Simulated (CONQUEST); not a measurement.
TiPt:

```
Pt Ti
1.0
     3.19200    0.00000    0.00000
     0.00000    3.19200    0.00000
     0.00000    0.00000    3.19200
Pt Ti
1 1
Direct
  0.00000 0.00000 0.00000
  0.50000 0.50000 0.50000
```

```yaml
Program: CONQUEST 1.3
Task: single point
Functional: PBE
Potentials_or_basis: PseudoDojo NC PBE, DZP, grid cutoff 150 Ha
k_mesh: 8 × 8 × 8
Occupations: fermi-dirac, width 0.05 eV
Spin: no spin polarisation
```

On this cell: pressure -0.8 GPa; largest force zero by symmetry; band gap on the k mesh none (metal or under the smearing width).

The same run follows on a disturbed copy (atoms moved at random, drawn with an rms of 0.05 Å):

```
Pt Ti
1.0
     3.19200    0.00000    0.00000
     0.00000    3.19200    0.00000
     0.00000    0.00000    3.19200
Pt Ti
1 1
Cartesian
  3.1817 0.0421 0.0107
  1.5522 1.6308 1.6358
```

Problem. What changes?

Solution. The energy (extrapolated to zero smearing) moves by +1.7 meV/atom; pressure -0.7 GPa; largest force 0.137 eV/Å; band gap on the k mesh none (metal or under the smearing width).

Forces in eV/Å, atoms in the order of the input:
```
Pt  -0.099 -0.024  0.086
Ti   0.101  0.022 -0.089
```

Stress tensor (GPa, compression positive):
```
-0.73  0.02 -0.06
 0.02 -0.64 -0.02
-0.06 -0.02 -0.73
```

Caveats: the basis of atomic orbitals isn't converged, which shifts pressures, moduli and gaps.

Two timed runs behind this (PBE single point) took 89 s of wall time each, on one thread of Intel Xeon 6975P-C (Granite Rapids). Launch command: `OMP_NUM_THREADS=1 Conquest`. The hosts were shared with other jobs.
